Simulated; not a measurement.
# HfO2: the effect of functional

Crystal: HfO2.

```
CELL_PARAMETERS angstrom
0.00000 2.59116 2.59116
2.59116 0.00000 2.59116
2.59116 2.59116 0.00000
ATOMIC_POSITIONS crystal
Hf 0.00000 0.00000 0.00000
O 0.75000 0.75000 0.75000
O 0.25000 0.25000 0.25000
```

Measurements of this composition are mostly on another form, of space group No. 14.

The cell isn't the ideal one: volume scaled by 1.04.

Alike in all runs:

| Quantity | Value |
| --- | --- |
| Program | unnamed code |
| Task | single point |
| Potentials or basis | all-electron LAPW, scalar-relativistic |
| Basis error allowed | 0.002 eV/atom |
| k mesh | 9 × 9 × 9 |
| Occupations | fermi-dirac, width 0.05 eV |
| Spin | no spin polarisation |

```csv
functional,cutoff,gap on the mesh (eV),pressure (GPa)
LDA,332 eV (chosen from the basis error),?,?
PBEsol,333 eV (chosen from the basis error),3.60,-18.1
r2SCAN,333 eV (chosen from the basis error),4.20,-17.0
```

Question: What does the run with functional LDA give?

Answer: gap on the mesh 3.51 eV; pressure -24.0 GPa.

Caveats: spin-orbit coupling is left out, which moves the levels of the heavy elements; an odd mesh through Γ misses points on the zone boundary, where band edges often lie.

Wall times with 3 atoms in the input: LDA single point, 7.5 s; PBEsol single point, 8.1 s; r2SCAN single point, 9.3 s. They ran on 2 threads of Arm Neoverse V2. Each time covers all that its run computed. The hosts were shared, so the times are rough. The program was a development build.
